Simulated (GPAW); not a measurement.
Runs of GPAW 26.7.0 on AlPt3. Symmetry: Pm-3m, No. 221, cubic system. The conventional cell has a = 3.890 Å, b = 3.890 Å, c = 3.890 Å, α = 90.00°, β = 90.00°, γ = 90.00°. Pt (site symmetry 4/mmm) is surrounded by 8 Pt at 2.75 Å and 4 Al at 2.75 Å. Al (site symmetry m-3m) has 12 Pt at 2.75 Å as nearest neighbours. The cell comes from a database or a generator and needn't be the stable form of this composition.

```tsv
U	gap on the mesh (eV)	pressure (GPa)
Pt d U = 6 eV	none	(b)
Pt d U = 2 eV	none	3.2
Pt d U = 5 eV	none	(a)
Pt d U = 3 eV	none	2.3
Pt d U = 1 eV	none	4.3
```

Alike in all rows: task single point; level PBE+U; potentials or basis GPAW PAW data sets (gpaw-data 1.2.1), pw; no spin polarisation; cell as given; k mesh 7 × 7 × 7; cutoff (eV) 600; smearing fermi-dirac 0.05 eV.

Question: Fill in the values left out.

Answer: (a) 0.3; (b) -0.4.

Caveats: U without spin polarisation on a metal has little footing; the U is typed as a test and isn't derived for this compound.

A k mesh can miss the band edges, and the runs leave out spin-orbit coupling on Pt.

A gap of «none» marks a metal or a gap under the smearing width.

Timing: 5 timed runs behind this (PBE+U single point; inputs of 4 atoms) took 37 to 41 s of wall time each (median 41 s), on one thread of Arm Neoverse V2. The hosts were shared with other jobs, which can slow a run.
